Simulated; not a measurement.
The system is Bi2TeSe2 (Skippenite).

```xyz
5
Lattice="2.0915 1.2075 9.7123 -2.0915 1.2075 9.7123 0.0000 -2.4151 9.7123" Properties=species:S:1:pos:R:3 pbc="T T T"
Bi    0.0000    0.0000   17.5387
Bi    0.0000    0.0000   11.5983
Te    0.0000    0.0000    0.0000
Se    0.0000    0.0000   22.9716
Se    0.0000    0.0000    6.1654
```

Base run:

```yaml
Program: an electronic-structure code
Functional: PBE
Potentials_or_basis: built-in PAW
Cutoff: "420 eV (not typed: the program's choice for these potentials)"
k_mesh: 7 × 7 × 7
Occupations: fermi-dirac, width 0.05 eV
Spin: no spin polarisation
```

Its results: band gap on the k mesh 0.49 eV, direct; pressure 4.7 GPa; largest force 1.853 eV/Å.

The run is repeated on the same cell with these changes: functional from PBE to PBE0; k mesh from 7 × 7 × 7 to 4 × 4 × 4. What comes out?

Band gap on the k mesh 1.44 eV, direct; pressure 2.8 GPa; largest force 2.159 eV/Å.

Several settings changed at once, so the effect can't be laid on one alone.

Caveats: some runs use coarse meshes; spin-orbit coupling is left out, which as a rule narrows the gap of such compounds by several tenths of an eV; forces of over 1 eV/Å show positions far from the minimum, so gaps and moduli don't describe the material at rest; the PAW data sets come from PBE, with cores solved anew for the run's functional, which leaves a small shift of forces and pressure (some runs); the thresholds are loose for stress (some runs).

Wall-clock times with 5 atoms in the input: PBE band structure, 40 s on one thread of Intel Xeon at 2.3 GHz; PBE0 single point, 3.2 min on 2 threads of Intel Xeon at 2.7 GHz. Launch command of the longer: `dft run input.yaml --threads 2 --pin off --max-ram 5632MiB --backend cpu --events-out ev --progress --plain --runs-dir out`. Each time covers all that its run computed. The hosts were shared, and the program was a development build.
